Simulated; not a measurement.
**Ti$_{2}$Co: pressure against volume**

Ti$_{2}$Co, Fd-3m, a = 7.112 Å. The structure is a COD entry; whether it is the stable form wasn't checked. The program: PBE, PAW, 420 eV, Γ-centred 10×10×10 mesh on 6 atoms, Gaussian smearing 0.10 eV; collinear spin, largest moment 1.3 μB. Symmetry fixes shape and atoms, so the cell is only scaled; pressure is positive in compression.

```tsv
V (Å³/atom)	P (GPa)
13.193	?
13.642	11.57
14.092	7.12
14.542	3.30
14.992	0.00
15.441	-2.85
15.891	-5.31
16.491	-8.00
```

Q: Take V0 = 14.992 Å³/atom, fit the third-order Birch–Murnaghan form to the other rows, and predict the missing pressure.

A: With the Eulerian strain f = ½[(V0/V)^(2/3) − 1] and y = P/[3f(1 + 2f)^(5/2)], the form is the line y = B0 + 1.5 B0 (B0′ − 4) f. Rows (f, y): 0.03246, 101.5; 0.02107, 101.6; 0.01026, 101.9; -0.00974, 102.5; -0.01904, 102.4; -0.03078, 101.6. Means f = 0.0007050, y = 101.92; Σ(Δf)² = 0.003005, ΣΔfΔy = -0.02551; the slope is their ratio. y = 101.9 − 8.489 f GPa, so B0 = 101.9 GPa and B0′ = 4 + 2 × (-8.489)/(3 × 101.9) = 3.94. At V = 13.193, f = 0.04448, y = 101.52 and P = 16.76 GPa. The run gave 16.85 GPa, so the fit is 0.09 GPa too low, a small miss on the scale of the series. Note that the largest moment runs from 0.74 to 1.55 μB along the series.

The largest moment runs from 0.74 to 1.55 μB along the series, so B0 and B0′ hold the change of the moment too.

Wall time of the runs with 6 atoms in the input, where recorded: PBE single point (7 runs), 26 to 30 s each; PBE cell relaxation, 83 s. They ran on one thread of Intel Xeon 6975P-C (Granite Rapids). Launch command: `dft run input.yaml --threads 1 --pin off --max-ram 2560MiB --backend cpu --events-out ev --progress --plain --runs-dir out`. Each time covers all that its run computed. The hosts were shared, so the times are rough. The program was a development build.
